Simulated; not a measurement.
**WO3: one candidate structure**

Where does WO3 go from the start given, structure listed in a database for this formula (P-42_1m, No. 113)?

Computed with an electronic-structure code (DFT PBE, scalar-relativistic, plane waves, PAW, unless a step's input says otherwise).

## (1) The system as given

It takes space group P-42_1m (No. 113, tetragonal). The conventional cell has a = 7.719 Å, b = 7.719 Å, c = 3.883 Å, α = 90.00°, β = 90.00°, γ = 90.00°. W (site symmetry m) is surrounded by 6 O at 1.85 to 2.03 Å. Around O (site symmetry m) lie 2 W at 1.85 to 2.03 Å. Around O (site symmetry 1) lie 2 W at 1.88 to 1.99 Å.

As a file:

```
W O
1.0
     7.71855    0.00000    0.00000
     0.00000    7.71855    0.00000
     0.00000    0.00000    3.88256
W O
4 12
Direct
  0.73967 0.23967 0.03051
  0.26033 0.76033 0.03051
  0.23967 0.26033 0.96949
  0.76033 0.73967 0.96949
  0.74753 0.24753 0.50693
  0.75247 0.74753 0.49307
  0.25247 0.75247 0.50693
  0.24753 0.25247 0.49307
  0.50304 0.75042 0.00077
  0.00304 0.74958 0.99923
  0.75042 0.49696 0.99923
  0.49696 0.24958 0.00077
  0.24958 0.50304 0.99923
  0.74958 0.99696 0.00077
  0.25042 0.00304 0.00077
  0.99696 0.25042 0.99923
```

## (2) A first look at the start

File input.yaml:

```yaml
crystal:
  lattice:
    - [7.718553, 0.0, 0.0]
    - [0.0, 7.718553, 0.0]
    - [0.0, 0.0, 3.88256]
  atoms:
    - { symbol: W, position: [0.739668, 0.239668, 0.030514] }
    - { symbol: W, position: [0.260332, 0.760332, 0.030514] }
    - { symbol: W, position: [0.239668, 0.260332, 0.969486] }
    - { symbol: W, position: [0.760332, 0.739668, 0.969486] }
    - { symbol: O, position: [0.747532, 0.247532, 0.506931] }
    - { symbol: O, position: [0.752468, 0.747532, 0.493069] }
    - { symbol: O, position: [0.252468, 0.752468, 0.506931] }
    - { symbol: O, position: [0.247532, 0.252468, 0.493069] }
    - { symbol: O, position: [0.503041, 0.750417, 0.000773] }
    - { symbol: O, position: [0.003041, 0.749583, 0.999227] }
    - { symbol: O, position: [0.750417, 0.496959, 0.999227] }
    - { symbol: O, position: [0.496959, 0.249583, 0.000773] }
    - { symbol: O, position: [0.249583, 0.503041, 0.999227] }
    - { symbol: O, position: [0.749583, 0.996959, 0.000773] }
    - { symbol: O, position: [0.250417, 0.003041, 0.000773] }
    - { symbol: O, position: [0.996959, 0.250417, 0.999227] }
basis:
  ecutwfc: 420
kpoints:
  mp_grid: { grid: [4, 4, 6] }
hamiltonian:
  xc: pbe
scf:
  occupations: { method: gaussian, width: 0.1 }
  lower_state_search: "off"
output:
  forces: true
  stress: true
  eigenvalues: true
```

Command:

```
$ dft run input.yaml --threads 1 --pin off --max-ram 2560MiB --backend cpu --events-out ev --progress --plain --runs-dir out
```

The log of the run, shortened:

```text
Warning: RAYON_NUM_THREADS=1 ignored (pool sized by the plan → 1); use --threads N
[...]
Pseudopotentials: kind: paw
Pseudopotential: W, paw, valence charge 14, recommended cutoff 420 eV (normal), W.paw
Pseudopotential: O, paw, valence charge 6, recommended cutoff 420 eV (normal), O.paw
Functional definition: PBE
[...]
Crystal: 16 atoms, lattice volume = 231.308 Å³
Basis set: ecut = 420 eV, 4553 PW (Γ), exchange–correlation on 108×108×54 points (8 copies of the dense FFT grid, shifted against one another)
Bands: 80, of which v1, the nominal top of the filled ones, is band 64 counted from 1 (63 counted from 0)
Symmetry: 8 space group operations
Space group: P-421m (ITA 113), of the structure as read, at distance tolerance 6.1e-5 Å
[...]
E sigma→0 (E₀):  -48353.223536 eV
Fermi energy:    5.875946 eV
[...]
--- Forces (eV/Å), atoms counted from 1 ---
  atom   1  W     -0.52740309    -0.52740309     0.78618193
  atom   2  W      0.52740309     0.52740309     0.78618193
  atom   3  W     -0.52740309     0.52740309    -0.78618193
  atom   4  W      0.52740309    -0.52740309    -0.78618193
  atom   5  O      0.00287989     0.00287989    -0.81039283
  atom   6  O     -0.00287989     0.00287989     0.81039283
  atom   7  O     -0.00287989    -0.00287989    -0.81039283
  atom   8  O      0.00287989    -0.00287989     0.81039283
[...]
--- Stress (GPa, compression-positive) ---
       -6.148851       0.000000       0.000000
        0.000000      -6.148851      -0.000000
        0.000000      -0.000000      -5.922018
  P = ⅓ Tr σ = -6.0732 GPa (-60.732 kbar)
--- Band table (eV; the first three rows and the last of 24) ---
[...]
```

It took 18 s on 1 thread of Intel Xeon 6975P-C (Granite Rapids), shared host; peak memory 0.64 GiB.

Read-out: pressure -6.1 GPa, largest force 1.08 eV/Å, gap on this mesh 0.81 eV. With stress or forces this large, a rough relaxation on a coarse mesh goes ahead of the careful one.

(Part 1 of 3 ends here.)
